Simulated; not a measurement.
The calculation used DFT PBE, scalar-relativistic, plane waves, PAW. Settings: cutoff 420 eV, Γ-centred meshes spaced at most about 0.3 Å⁻¹, and about 0.25 Å⁻¹ or finer for metals (2π included), Gaussian smearing. No spin polarisation in the final relaxations.

Temperature and zero-point effects are left out.

Compare these two cells of PdS₂, each relaxed at this level.

A.

```cif
data_structure
_symmetry_space_group_name_H-M 'P4/mmm'
_symmetry_Int_Tables_number 123
_cell_length_a 3.4652
_cell_length_b 3.4652
_cell_length_c 4.7629
_cell_angle_alpha 90.000
_cell_angle_beta 90.000
_cell_angle_gamma 90.000
_cell_volume 57.19
loop_
_atom_site_label
_atom_site_type_symbol
_atom_site_symmetry_multiplicity
_atom_site_Wyckoff_symbol
_atom_site_fract_x
_atom_site_fract_y
_atom_site_fract_z
_atom_site_occupancy
Pd1 Pd 1 c 0.50000 0.50000 0.00000 1
S1 S 1 a 0.00000 0.00000 0.00000 1
S2 S 1 d 0.50000 0.50000 0.50000 1
```

B.

```cif
data_structure
_symmetry_space_group_name_H-M 'I4/mmm'
_symmetry_Int_Tables_number 139
_cell_length_a 5.8063
_cell_length_b 5.8063
_cell_length_c 6.2566
_cell_angle_alpha 90.000
_cell_angle_beta 90.000
_cell_angle_gamma 90.000
_cell_volume 210.93
loop_
_atom_site_label
_atom_site_type_symbol
_atom_site_symmetry_multiplicity
_atom_site_Wyckoff_symbol
_atom_site_fract_x
_atom_site_fract_y
_atom_site_fract_z
_atom_site_occupancy
Pd1 Pd 2 a 0.00000 0.00000 0.00000 1
S1 S 4 e 0.00000 0.00000 0.34420 1
```

Question: Which would you expect to be lower, and how large is the difference?

Answer: A is lower, by 231 meV/atom. A has space group P4/mmm (No. 123), 19.1 Å³/atom and no gap on its mesh; B has space group I4/mmm (No. 139), 35.2 Å³/atom and no gap. Counting S atoms around Pd (those within 1.25 times the shortest such distance or 1.15 times the sum of covalent radii, 1.27 where that leaves under three), A has Pd 6 and B has Pd 2. B holds S–S pairs (shortest 1.95 Å); in A the shortest S–S distance is 3.42 Å. Even the lower one lies +0.37 eV/atom against the reference forms of the elements (uncorrected), so neither is stable at this level. Both come from invented guesses. A third cell relaxed alike, in Pbca (a cell as deposited in COD), lies 0.66 eV/atom below the lower of the two.

Weakly bound directions are ill-defined at this level, which has no dispersion term (I4/mmm), and this can change margins and order among such cells. Cells relaxed within their symmetry can be saddle points.

Timing: 3 of the runs behind this (PBE cell relaxation; inputs of 3 to 12 atoms) needed 55 s to 8.1 min of wall time each, on one thread of Arm Neoverse V2. Launch command: `dft run input.yaml --threads 1 --pin off --max-ram 2560MiB --backend cpu --events-out ev --progress --plain --runs-dir out`. The hosts were shared with other jobs. The program was a development build.
